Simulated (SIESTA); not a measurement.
## HgS under changes of volume

One of the cells (25.047 Å³/atom); the others are scaled copies at fixed shape and fractional positions:

```
CELL_PARAMETERS angstrom
0.00000 2.92585 2.92585
2.92585 0.00000 2.92585
2.92585 2.92585 0.00000
ATOMIC_POSITIONS crystal
Hg 0.00000 0.00000 0.00000
S 0.75000 0.75000 0.75000
```

Measurements of this composition are mostly on another form, of space group No. 152.

- Program: SIESTA 5.4.2
- Functional: AM05
- Potentials or basis: PseudoDojo 0.4 standard (PBEsol files)
- Basis: DZP (energy shift 0.003 Ry; two zetas on semicore shells)
- Grid cutoff: 800 Ry
- Energy shift: 0.003 Ry
- k mesh: 8 × 8 × 8
- Occupations: fermi-dirac, width 0.05 eV
- Spin: no spin polarisation

```tsv
volume (Å³/atom)	energy over the lowest point (meV/atom)	pressure (GPa)
23.544	48.78	7.3
24.045	28.94	5.4
24.546	14.79	3.7
25.047	5.50	2.2
25.548	0.73	0.8
26.049	0.00	-0.3
26.550	?	?
```

**Question.** What does the run at 26.550 Å³/atom give?

**Answer.** Energy over the lowest point 2.83 meV/atom; pressure -1.5 GPa.

Worked out: A Birch-Murnaghan fit of order 3 (a polynomial in V^(-2/3)) to the other rows has its minimum at 25.90 Å³/atom with B0 = V·E''(V) = 61 GPa and B' = 4.6. It gives 2.85 meV/atom at 26.550 Å³/atom, against the run's 2.83, and -dE/dV = -1.4 GPa, against -1.5.

Energies are extrapolated to zero smearing.

Caveats: short orbitals over semicore shells can move pressures by several GPa; the potentials were made for another functional, which shifts forces and pressure; the basis of atomic orbitals isn't converged, which shifts pressures, moduli and gaps.

Time and hardware: 7 timed runs behind this (AM05 single point; inputs of 2 atoms) took 18 to 22 s of wall time each (median 20 s), on one thread of Arm Neoverse V2. Launch command of the longest: `siesta < HgS.fdf > HgS.out 2>&1`. The hosts were shared with other jobs.
